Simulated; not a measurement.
Two states of KCrS2

```
S K Cr
1.0
     1.83856   -1.06149   14.33722
    -1.83857    1.06150    7.16861
     1.83857    3.18449    0.00000
S K Cr
4 2 2
Direct
  0.27600 0.27600 0.00000
  0.77600 0.27600 0.50000
  0.22400 0.72400 0.50000
  0.72400 0.72400 0.00000
  0.00000 0.50000 0.50000
  0.50000 0.50000 0.00000
  0.00000 0.00000 0.00000
  0.50000 0.00000 0.50000
```

Single point with r2SCAN, with U_eff = 6.8 eV on Cr d (all-electron-ortho-atomic projectors). Cutoff 500 eV, PAW datasets, 3×6×5 Γ-centred k mesh, fermi-dirac filling (width 0.0797 eV).

State A: Cr7 up, Cr8 down (collinear spin). State B: Cr7 down, Cr8 down (collinear spin).

Q: Compare the two self-consistent states.

A: State B is lower by 26.7 meV an atom at zero smearing.

| state | free energy (meV/atom) | largest moment in a small sphere (μB) | net moment (μB/cell) | gap on mesh (eV) | pressure (GPa) | largest force (eV/Å) |
| --- | --- | --- | --- | --- | --- | --- |
| A | 26.7 | 3.27 | 0.00 | 1.50 | 3.5 | 1.02 |
| B | 0.0 | 3.35 | 6.00 | 1.25 | 3.6 | 0.96 |

Origin: a database entry at a rescaled volume. Caveats: an odd or shifted mesh can miss the band edges, so this level's true gap may be smaller.

Time and hardware: of two timed runs behind this (inputs of 8 atoms), the shorter took 2.8 min of wall time and the longer 3.8 min, on one thread (processor not recorded). The program was a development build.
